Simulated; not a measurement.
## MnI2: the effect of Hubbard term

MnI2:

```
I Mn
1.0
     4.16000    0.00000    0.00000
    -2.08000    3.60267    0.00000
     0.00000    0.00000    6.82000
I Mn
2 1
Cartesian
  2.0800 1.2009 5.1150
  0.0000 2.4018 1.7050
  0.0000 0.0000 0.0000
```

Alike in all runs:

* Program: an electronic-structure code
* Task: density of states
* Functional: PBEsol
* Potentials or basis: all-electron LAPW, scalar-relativistic
* Cutoff: 190 eV (chosen from the basis error)
* Basis error allowed: 0.002 eV/atom
* k mesh: 7 × 7 × 4
* Occupations: fermi-dirac, width 0.05 eV
* Spin: collinear spin, ferromagnetic start
* Starting moments: [0.0, 0.0, 4.0] μB

Problem. One run gave: gap on the mesh 2.79 eV; pressure -0.4 GPa; largest force 0.21 eV/Å. Which Hubbard term did it use?
A. Mn d U = 4 eV
B. Mn d U = 6 eV
C. Mn d U = 2 eV
D. Mn d U = 8 eV
E. none

Solution. B.

```csv
Hubbard term,gap on the mesh (eV),pressure (GPa),largest force (eV/Å)
none,1.12,-2.5,0.53
Mn d U = 2 eV,1.97,-1.8,0.42
Mn d U = 4 eV,2.70,-1.1,0.31
Mn d U = 6 eV,2.79,-0.4,0.21
Mn d U = 8 eV,2.79,0.1,0.11
```

Caveats: spin-orbit coupling is left out, which moves the levels of the heavy elements; an odd mesh through Γ misses points on the zone boundary, where band edges often lie; the cell's inner coordinates are idealised or old, which leaves forces on the atoms; this functional lacks dispersion, which binds the layers, so the pressure and a relaxed spacing across them are unreliable; the density of states is complete only up to the lowest level of the last band computed; the magnetic state may not be the lowest (some runs); U is the effective U less J, on atomic orbitals that reach past the spheres (some runs).

A gap of «none» marks a metal or a gap under the smearing width.

Cost: 5 timed runs behind this (inputs of 3 atoms) needed 12 to 15 s of wall time each (median 14 s), on 4 threads of Intel Xeon Platinum 8259CL (Skylake/Cascade Lake). Launch command: `dft run input.yaml --threads 4 --pin off --max-ram 12288MiB --backend cpu --events-out ev --progress --plain --runs-dir out`. The hosts were shared, and the program was a development build.
